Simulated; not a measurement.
Infrared modes and screening in CdGa2Se4 (I-4)

Perturbation theory with PBEsol on the PBEsol cell, ground state and force constants on a 6×6×6 mesh. The values are computed, spin-unpolarised, and not measurements.

It is tetragonal, I-4 (No. 82); conventional cell a = 5.730 Å, c = 10.772 Å, 25.26 Å³ an atom. Cd has 4 Se at 2.63 Å; Ga has 4 Se at 2.43 Å; Ga has 4 Se at 2.42 Å; Se has 2 Ga at 2.42–2.43 Å and 1 Cd at 2.63 Å.

```cif
data_structure
_symmetry_space_group_name_H-M 'P 1'
_symmetry_Int_Tables_number 1
_cell_length_a 6.7397
_cell_length_b 6.7397
_cell_length_c 6.7397
_cell_angle_alpha 129.691
_cell_angle_beta 129.691
_cell_angle_gamma 73.901
_cell_volume 176.81
loop_
_atom_site_label
_atom_site_type_symbol
_atom_site_fract_x
_atom_site_fract_y
_atom_site_fract_z
_atom_site_occupancy
Cd1 Cd 0.00000 0.00000 0.00000 1
Ga1 Ga 0.75000 0.25000 0.50000 1
Ga2 Ga 0.50000 0.50000 0.00000 1
Se1 Se 0.39547 0.41690 0.53257 1
Se2 Se 0.58310 0.11567 0.97857 1
Se3 Se 0.88433 0.86290 0.46743 1
Se4 Se 0.13710 0.60453 0.02143 1
```

Optical modes without the longitudinal term:

| ω (cm⁻¹) | degeneracy | IR intensity, summed over the level ((D/Å)²/amu) |
| --- | --- | --- |
| 63 | 2 | 0.37 |
| 72 | 1 | 0.00 |
| 97 | 2 | 0.06 |
| 117 | 1 | 0.72 |
| 133 | 1 | 0.00 |
| 170 | 2 | 3.78 |
| 177 | 1 | 0.00 |
| 188 | 1 | 3.51 |
| 195 | 1 | 0.00 |
| 209 | 1 | 3.61 |
| 230 | 2 | 10.46 |
| 244 | 2 | 5.13 |
| 253 | 1 | 2.70 |

All optical modes at Γ are real, from 63 to 253 cm⁻¹ without the longitudinal term; this says nothing of other wave vectors. With the long-range field the highest mode reaches 266 cm⁻¹. By the program's warning the force constants, and with them frequencies and ε⁰, aren't converged on this mesh. Of the real levels 10 are infrared active, the strongest at 230 cm⁻¹.

The electronic dielectric tensor ε∞ is 7.79 along x and y, 7.81 along z. With the ions relaxed, ε⁰ is 10.9 along x and y, 11.2 along z. Born charges, averaged over directions: Cd +2.22, Ga +2.57 to +2.64, Se -1.86 e.

For comparison, on the r2SCAN cell the mean ε∞ is 7.33 with PBE (ground state on 6×6×6; least gap 1.47 eV).

The runs are scalar-relativistic, without spin-orbit coupling.

Cost: 6 timed runs behind this took 13 s to 8.5 min of wall time each (median 47 s), on 4 threads of Intel Xeon Platinum 8375C (Ice Lake). Among them: PBE band structure (7 atoms), 13 s; PBEsol relaxation (7 atoms), 33 s; PBE relaxation (7 atoms), 35 s; r2SCAN relaxation (7 atoms), 59 s; PBEsol phonon run, 8.5 min. Launch command: `dft run input.yaml --threads 4 --pin off --max-ram 7372MiB --backend cpu --events-out ev --progress --plain --runs-dir out`. The times give a sense of scale, and aren't a controlled comparison. The hosts were shared with other jobs. The program was a development build.
